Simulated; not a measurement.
**TiGa: computed DOS**

Space group P4/mmm (No. 123). a = 2.796 Å, b = 2.796 Å, c = 3.953 Å, α = 90.00°, β = 90.00°, γ = 90.00°
```tsv
atom	site	symmetry	x	y	z
Ti	1d	4/mmm	0.5000	0.5000	0.5000
Ga	1a	4/mmm	0.0000	0.0000	0.0000
```

The runs use the primitive cell with vectors (2.796, 0.000, 0.000), (0.000, 2.796, 0.000), (0.000, 0.000, 3.953) Å, to which the k mesh refers.

Structure from Materials Project entry mp-2767 (possibly hypothetical), not relaxed further.

Spin polarisation is left out, and whether a magnetic state lies lower isn't shown here.

Method: DFT, r2SCAN, all-electron LAPW, scalar-relativistic.

The runs use a Γ-centred 15×15×10 k mesh, Fermi–Dirac smearing of 0.05 eV, basis error target 0.25 meV/atom, no spin polarisation.

Question: Which of the resolved shells contributes most within 0.3 eV of the Fermi level?

Answer: Ti 3d, with 84 % of all states there; Ga 4p follows with 11 %.

Question: Where is the centre of the filled Ti 3d states between -14 eV and the top of the filled states?

Answer: -1.87 eV from the Fermi level.

Question: Tabulate the density of states.

Answer: States per eV and cell, averaged over 0.6 eV, from -10.0 to 1.2 eV, with energies (bin centres) from the Fermi level; empty bins are left out. The partial columns, the largest 5 alone, are projections on Löwdin-orthogonalised atomic shells (those that the program's projection atoms carry: the occupied ones and, for some elements, an empty d or f shell; other empty shells have no column), summed over atoms of an element. Weights on diffuse s and p shells depend on that basis and aren't pure angular character.
```tsv
E (eV)	total	Ti 3d	Ga 4p	Ga 4s	Ti 4s	Ti 3p
-9.8	0.23	0.00	0.05	0.11	0.06	0.00
-9.2	0.34	0.01	0.08	0.18	0.05	0.00
-8.6	0.35	0.02	0.11	0.17	0.04	0.00
-8.0	0.35	0.03	0.11	0.17	0.03	0.00
-7.4	0.37	0.04	0.12	0.18	0.03	0.00
-6.8	0.41	0.06	0.11	0.21	0.02	0.00
-6.2	0.47	0.09	0.11	0.24	0.01	0.00
-5.6	0.30	0.06	0.10	0.12	0.02	0.00
-5.0	0.31	0.07	0.12	0.08	0.03	0.00
-4.4	0.41	0.10	0.19	0.07	0.04	0.00
-3.8	0.51	0.11	0.29	0.05	0.05	0.01
-3.2	0.80	0.20	0.47	0.05	0.07	0.01
-2.6	1.21	0.51	0.58	0.04	0.05	0.01
-2.0	1.66	0.75	0.79	0.04	0.04	0.01
-1.4	0.95	0.54	0.36	0.03	0.02	0.00
-0.8	1.49	1.17	0.25	0.02	0.02	0.01
-0.2	1.51	1.28	0.16	0.01	0.04	0.00
0.4	1.06	0.88	0.10	0.02	0.03	0.00
1.0	1.36	1.14	0.10	0.04	0.04	0.00
```

Time and hardware: the run behind this (2 atoms in its input) took 66 s of wall time on one thread (processor not recorded). The program was a development build.
